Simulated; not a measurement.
# InTe (Pm-3m): bands and what follows from them

What do the bands of InTe (Pm-3m) imply? The runs give the Fermi surface and transport coefficients.

Program: an electronic-structure code. Level of theory: DFT PBE, scalar-relativistic, plane waves, PAW. These are calculated values, not measurements.

2 further runs of the same task are left out: 2 set aside as unsound or not needed.

## (1) The structure to begin with

It takes space group Pm-3m (No. 221, cubic). The conventional cell has a = 3.610 Å, b = 3.610 Å, c = 3.610 Å, α = 90.00°, β = 90.00°, γ = 90.00°. In (site symmetry m-3m) has 8 Te at 3.13 Å as nearest neighbours. Around Te (site symmetry m-3m) lie 8 In at 3.13 Å.

As a file:

```xyz
2
Lattice="3.6100 0.0000 0.0000 0.0000 3.6100 0.0000 0.0000 0.0000 3.6100" Properties=species:S:1:pos:R:3 pbc="T T T"
In    0.0000    0.0000    0.0000
Te    1.8050    1.8050    1.8050
```

The cell is the deposited one, not relaxed. An earlier run on this cell at PBE gave 14.11 GPa at 23.523 Å³/atom (10×10×10 mesh), a metal on this mesh. The cell is compressed at this level.

## (2) Bands on a fine mesh, Fermi surface

The input, input.yaml:

```yaml
crystal:
  lattice:
    - [3.610000486, 0.0, 0.0]
    - [0.0, 3.610000486, 0.0]
    - [0.0, 0.0, 3.610000486]
  atoms:
    - { symbol: In, position: [0.0, 0.0, 0.0] }
    - { symbol: Te, position: [0.5, 0.5, 0.5] }
basis:
  ecutwfc: 420
  ecutrho_ratio: 4
kpoints:
  mp_grid: { grid: [10, 10, 10] }
hamiltonian:
  xc: pbe
scf:
  occupations: { method: gaussian, width: 0.05 }
output:
  forces: true
  stress: true
  eigenvalues: true
  eigenstates:
    nscf_kmesh: { grid: [16, 16, 16] }
    de_dk: true
    e_range: [-2.5, 2.5]
  write_density: true
  write_potential: true
  elf: true
  volumetric_format: npy
```

Run with:

```sh
dft run input.yaml --threads 4 --pin off --max-ram 9216MiB --backend cpu --events-out ev --progress --plain --runs-dir out
```

The log of the run, cut to the lines that bear on the results:

```text
Warning: RAYON_NUM_THREADS=4 ignored (pool sized by the plan → 4); use --threads N
[...]
Pseudopotentials: kind: paw
Pseudopotential: In, paw, valence charge 13, recommended cutoff 420 eV (normal), In.paw
Pseudopotential: Te, paw, valence charge 16, recommended cutoff 420 eV (normal), Te.paw
Functional definition: PBE
[...]
Crystal: 2 atoms, lattice volume = 47.046 Å³
Basis set: ecut = 420 eV, 925 PW (Γ), exchange–correlation on 50×50×50 points (8 copies of the dense FFT grid, shifted against one another)
Bands: 19, of which v1, the nominal top of the filled ones, is band 15 counted from 1 (14 counted from 0)
Symmetry: 48 space group operations
Space group: Pm-3m (ITA 221), of the structure as read, at distance tolerance 3.6e-5 Å
k-points: 56 of 1000
[...]
SCF iter   1: F=—  HF=-12577.560548 eV  |F-HF|=—  |Δ(HF+E_count)|=         —  Δρ=1.73e-3  dr2=2.90e-3  ethr=1.77e-3  ⟨swp⟩=6.4  Hψ=5626  notcnv=0
[...]
SCF iter   8: F=-12577.558854 eV  HF=-12577.558854 eV  |F-HF|=1.09e-11  |Δ(HF+E_count)|=  5.64e-11  Δρ=1.31e-7  dr2=5.66e-12  ethr=1.00e-12  ⟨swp⟩=7.7  Hψ=5565  notcnv=0
[...]
NSCF: frozen V_eff on 165 k-points
SCF converged after 8 iterations
Free energy (F): -12577.558854 eV
[...]
E sigma→0 (E₀):  -12577.558222 eV
Entropy (-TS):   -0.001265 eV (-0.632 meV/atom)
Fermi energy:    13.124419 eV
[...]
--- Forces (eV/Å), atoms counted from 1 ---
  atom   1  In    -0.00000000     0.00000000    -0.00000000
  atom   2  Te     0.00000000    -0.00000000     0.00000000
[...]
--- Stress (GPa, compression-positive) ---
       14.112350      -0.000000       0.000000
       -0.000000      14.112350       0.000000
       -0.000000       0.000000      14.112350
  P = ⅓ Tr σ = 14.1123 GPa (141.123 kbar)
--- Band table (eV; the first three rows and the last of 56) ---
  k-point 0: bands = ["-23.8438", "-23.8438", "-23.8305", "-23.8305", "-23.8305", "-1.5691", "-1.5691", "-1.3877", "-1.3877", "-1.3877", "-0.4890", "10.6580", "11.3920", "11.3920", "11.3920", "16.9685", "16.9685", "21.9709", "21.9709"]
[...]
--- Fermi surface from the table of eigenstates, both spin states counted (twice the sheets' area in a run without spin) ---
  How far the three rows differ hints at the mesh's error and does not bound it.
  reading                E - E_F (eV)   area (Å⁻²)  resistivity times mean free path along x, y, z (Ω·m²), under one mean free path over the surface
  by tetrahedra                0.0269       34.883  8.7641e-16  8.7641e-16  8.7641e-16
  by the states' slopes  not read: the table lacks a row of a band that the level cuts (widen output.eigenstates.e_range, raise output.eigenstates.top_band)
  on every second point        0.0563       29.356  1.0414e-15  1.0414e-15  1.0414e-15
```

Wall time 5.5 s (4 threads of Intel Xeon at 2.50GHz (Skylake/Cascade Lake), shared host); peak memory 0.41 GiB.

Read off: volume 23.523 Å³/atom, pressure 14.11 GPa, metallic.

Bands that cross the Fermi level on the 16×16×16 mesh (edges cut at 2.5 eV from it):

```csv
spin,band,lowest (eV),highest (eV)
both,13,-2.49,0.08
both,14,-2.42,0.15
both,15,-2.48,2.12
both,16,-0.84,2.50
both,17,-0.84,2.41
both,18,-0.84,2.46
```

Density in a lattice plane of the grid's cell (edges 3.61 and 3.61 Å, at 0.000 of the third edge), which holds In.

Ten even steps from ' ' (0.09 e/Å³) to '@' (12.98 e/Å³):
```
%%##++==::..                          ..::==++##
++++==::..                              ..::==++
--::::..                                  ..::::
......                                      ....
                                                
                                                
                                                
                                                
                                                
                                                
                                                
                                                
                                                
                                                
                                                
......                                      ....
--::::..                                  ..::::
++++==::..                              ..::==++
%%##++==::..                          ..::==++##
@@%%**==::..                          ..::==**%%
```
Columns run along the first of these edges and rows up along the second, over one cell in 24 and 20 even steps from the bottom left corner. Atoms in the plane (fractional): In at (0.00, 0.00).

ELF in the same plane.

Ten even steps from '0' (0.00) to '9' (0.29):
```
000259987653335678995200
002479987654345678997420
345799877654345677899754
889998777654445677789998
999887776554445567778899
888777766554445566777788
777666665544444556666677
555555555444444455555555
444444444444444444444444
333344444444444444444333
444444444444444444444444
555555555444444455555555
777666665544444556666677
888777766554445566777788
999887776554445567778899
889998777654445677789998
345799877654345677899754
002479987654345678997420
000259987653335678995200
000159987653335678995100
```
Columns run along the first of these edges and rows up along the second, over one cell in 24 and 20 even steps from the bottom left corner. Atoms in the plane (fractional): In at (0.00, 0.00).

Both are smooth fields of the valence electrons: close to the nuclei they are not physical.

Outside the cores ELF peaks at 0.61 on the Te–In line, 1.3 Å from Te.

ELF in the plane through atom 1 (In) and two of its nearest Te neighbours, 7.2 Å on a side, that atom in the middle and its first bond to the right.

Ten even steps from '0' (0.00) to '9' (0.59):
```
4334433433479875578974344
5343000343599720027995342
6342000243599710027995342
4344212443489863368974344
2333444332258998889632333
3565433221235789874223565
8999863212333344422369999
8778996333444443335888778
4113799534310134358973114
1001699634200024369961001
4113798534310134359973114
8778885333444443336998778
9999632244433332123689998
5653224789875321223345653
3332369888998522334443332
4434798633689843442124434
2435997200179953420002436
2435997200279953430003435
4434798755789743343344334
```
Atoms in the plane (Å from the middle): Te (-1.0, -2.9), Te (-3.1, 0.0), In (2.1, -2.9), Te (3.1, 0.0), In (0.0, 0.0), Te (1.0, 2.9), In (-2.1, 2.9).

## (3) States of the whole zone by energy, transport at constant relaxation time

Changes to input.yaml since step 2:

```diff
@@ -21,9 +21,2 @@
   eigenvalues: true
-  eigenstates:
-    nscf_kmesh: { grid: [16, 16, 16] }
-    de_dk: true
-    e_range: [-2.5, 2.5]
-  write_density: true
-  write_potential: true
-  elf: true
-  volumetric_format: npy
+  states_by_energy: { minimum_broadening: 0.025 }
```

Run with:

```sh
dft run input.yaml --threads 4 --pin off --max-ram 9216MiB --backend cpu --events-out ev --progress --plain --runs-dir out
```

The log of the run, cut to the lines that bear on the results:

```text
Warning: RAYON_NUM_THREADS=4 ignored (pool sized by the plan → 4); use --threads N
[...]
[... 4 set-up lines as earlier in the session ...]
[...]
Crystal: 2 atoms, lattice volume = 47.046 Å³
Basis set: ecut = 420 eV, 925 PW (Γ), exchange–correlation on 50×50×50 points (8 copies of the dense FFT grid, shifted against one another)
Bands: 19, of which v1, the nominal top of the filled ones, is band 15 counted from 1 (14 counted from 0)
[... 2 set-up lines as earlier in the session ...]
k-points: 56 of 1000
[...]
SCF iter   1: F=—  HF=-12577.560548 eV  |F-HF|=—  |Δ(HF+E_count)|=         —  Δρ=1.73e-3  dr2=2.90e-3  ethr=1.77e-3  ⟨swp⟩=6.4  Hψ=5626  notcnv=0
[...]
SCF iter   6: F=-12577.558854 eV  HF=-12577.558854 eV  |F-HF|=5.59e-9  |Δ(HF+E_count)|=   5.95e-8  Δρ=5.74e-6  dr2=8.55e-9  ethr=3.45e-10  ⟨swp⟩=6.8  Hψ=5111  notcnv=0
[...]
NSCF: frozen V_eff on 8 k-points
SCF converged after 6 iterations
Free energy (F): -12577.558854 eV
[...]
E sigma→0 (E₀):  -12577.558222 eV
Entropy (-TS):   -0.001265 eV (-0.632 meV/atom)
Fermi energy:    13.124438 eV
[...]
--- Forces (eV/Å), atoms counted from 1 ---
  atom   1  In    -0.00000000     0.00000000     0.00000000
  atom   2  Te     0.00000000     0.00000000    -0.00000000
[...]
--- Stress (GPa, compression-positive) ---
       14.112330       0.000000       0.000000
        0.000000      14.112330       0.000000
        0.000000       0.000000      14.112330
  P = ⅓ Tr σ = 14.1123 GPa (141.123 kbar)
--- Band table (eV; the first three rows and the last of 56) ---
  k-point 0: bands = ["-23.8436", "-23.8436", "-23.8303", "-23.8303", "-23.8303", "-1.5690", "-1.5690", "-1.3876", "-1.3876", "-1.3876", "-0.4890", "10.6580", "11.3921", "11.3921", "11.3921", "16.9685", "16.9685", "21.9709", "21.9709"]
[...]
```

Run time: 48 s. Hardware: 4 threads of Intel Xeon at 2.50GHz (Skylake/Cascade Lake), shared host; peak memory 0.79 GiB.

Result: volume 23.523 Å³/atom, pressure 14.11 GPa, no gap.

A script then sums the file of states by energy over Fermi windows, for rigid-band transport at a constant relaxation time τ. Negative carriers are holes, and the chemical potential counts from the run's Fermi level:

```csv
T (K),electrons added (10¹⁹ cm⁻³),chemical potential (eV),σ/τ xx (10²⁰/Ω m s),Seebeck xx (μV/K),Lorenz xx (10⁻⁸ V²/K²)
300,0,0.028,14.1,2,2.44
300,1,0.029,14.1,2,2.44
300,-1,0.028,14.1,2,2.44
300,10,0.032,14.1,2,2.44
300,-10,0.024,14.1,2,2.44
300,100,0.069,13.9,2,2.44
300,-100,-0.012,14.3,2,2.44
600,0,0.029,14.1,4,2.45
600,1,0.030,14.1,4,2.45
600,-1,0.029,14.1,4,2.45
600,10,0.034,14.1,4,2.45
600,-10,0.025,14.1,4,2.45
600,100,0.071,13.9,4,2.45
600,-100,-0.012,14.3,4,2.45
900,0,0.031,14.1,6,2.46
900,1,0.032,14.1,6,2.46
900,-1,0.031,14.1,6,2.46
900,10,0.036,14.1,6,2.46
900,-10,0.027,14.1,6,2.46
900,100,0.074,13.9,6,2.47
900,-100,-0.011,14.3,6,2.46
```

## (4) Summary of results

| quantity | value |
| --- | --- |
| Fermi-surface area, spins summed | 34.88 Å⁻² |
| resistivity × mean free path, xx and zz | 0.88, 0.88 × 10⁻¹⁵ Ω m² |
| largest S²σ/τ along x | at 900 K with 100 × 10¹⁹ cm⁻³ holes, S = 6 μV/K |

**Reading.** On the fine mesh the Fermi surface has sheets from 6 bands. The area isn't converged in the mesh. Among the cases computed, S²σ/τ along x is largest at 900 K for hole doping of 100 × 10¹⁹ cm⁻³. That is the edge of the range tried, not a located peak. Spin polarisation wasn't allowed in this run. Spin–orbit coupling is left out, though the cell holds Te; it can open a gap where p bands cross.
